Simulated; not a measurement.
# What moves the field gradients of Na3PaF8?

Cell of run 1: a measured structure from the Crystallography Open Database (COD), atoms as given.

```xyz
12
Lattice="-2.7207 2.7207 5.4241 2.7207 -2.7207 5.4241 2.7207 2.7207 -5.4241" Properties=species:S:1:pos:R:3 pbc="T T T"
Na    2.7207    0.0000    2.7121
Na    0.0000    2.7207    2.7121
Na    0.0000    0.0000    5.4241
Pa    0.0000    0.0000    0.0000
F     1.2695    1.2695    1.2683
F     1.4512   -1.4512    6.6924
F     1.4512    1.4512    6.6924
F    -1.4512    1.4512    6.6924
F    -1.4512    1.4512    4.1558
F     1.4512    1.4512    4.1558
F     1.4512   -1.4512    4.1558
F     1.2695    1.2695   -1.2683
```

Atom numbers follow the list; atoms alike are taken as one site, whose name carries the number of the first.

Relaxed positions (PBE, cell held):

```
CELL_PARAMETERS angstrom
-2.72075 2.72075 5.42410
2.72075 -2.72075 5.42410
2.72075 2.72075 -5.42410
ATOMIC_POSITIONS crystal
Na 0.25000 0.75000 0.50000
Na 0.75000 0.25000 0.50000
Na 0.50000 0.50000 0.00000
Pa 0.00000 0.00000 0.00000
F 0.35270 0.35270 0.46975
F 0.35270 0.88295 0.00000
F 0.88295 0.88295 0.53025
F 0.88295 0.35270 0.00000
F 0.64730 0.11705 0.00000
F 0.64730 0.64730 0.53025
F 0.11705 0.64730 0.00000
F 0.11705 0.11705 0.46975
```

All runs are DFT with the program (plane waves and PAW, scalar-relativistic unless spin–orbit coupling is named, Γ-centred meshes, Fermi–Dirac smearing where given) in this cell.

Run 1: PBE, atoms as given; 420 eV, 5×5×5 k-points, smearing 0.02 eV.
Run 2: PBE, atoms relaxed; 420 eV, 5×5×5 k-points, smearing 0.02 eV.
Run 3: r2SCAN, at the relaxed atoms; 500 eV, 5×5×5 k-points, smearing 0.02 eV.
Run 4: PBE with spin–orbit coupling, at the relaxed atoms; 420 eV, 5×5×5 k-points, smearing 0.02 eV.
Run 5: LDA, at the relaxed atoms; 420 eV, 5×5×5 k-points, smearing 0.02 eV.

```
run   Na1 V_zz (η)  Na3 V_zz (η)    Pa V_zz (η)   F V_zz (η)
  1   -0.11 (0.00)   0.26 (0.00)    0.35 (0.00)  4.39 (0.01)
  2  -0.085 (0.00)   0.22 (0.00)  -0.075 (0.00)  4.54 (0.01)
  3  -0.078 (0.00)   0.21 (0.00)  -0.068 (0.00)  4.64 (0.00)
  4              ?             ?              ?            ?
  5  -0.061 (0.00)   0.16 (0.00)  -0.024 (0.00)  4.15 (0.00)
```

V_zz in 10²¹ V/m².

**Question.** Estimate the row of run 4.

**Answer.** Na1: -0.086 (0.00); Na3: 0.22 (0.00); Pa: -0.072 (0.00); F: 4.60 (0.01). It lies nearest to run 3, from whose tensors on these sites it differs by 0.04 at most (largest principal value of the difference, on F). Taken one at a time, the functional (between the two that differ most) moves the tensors on these sites by up to 0.49 (largest principal value of the change, on F), the positions of the atoms (as given or relaxed) by 0.42 (Pa), spin–orbit coupling by 0.06 (F).

In runs 1, 5 the atoms aren't at the calculated equilibrium (largest force 0.32, 0.37 eV/Å). The cell isn't the equilibrium one in run 5 (calculated pressure -5 GPa), and the entry's cell may itself be off.

Time and hardware: 5 timed runs behind this (inputs of 12 atoms) took 7.9 to 57 s of wall time each (median 18 s), on one thread of Intel Xeon 6975P-C (Granite Rapids). Launch command: `dft run input.yaml --threads 1 --pin off --max-ram 3072MiB --backend cpu --events-out ev --progress --plain --runs-dir out`. The hosts were shared, and the program was a development build.
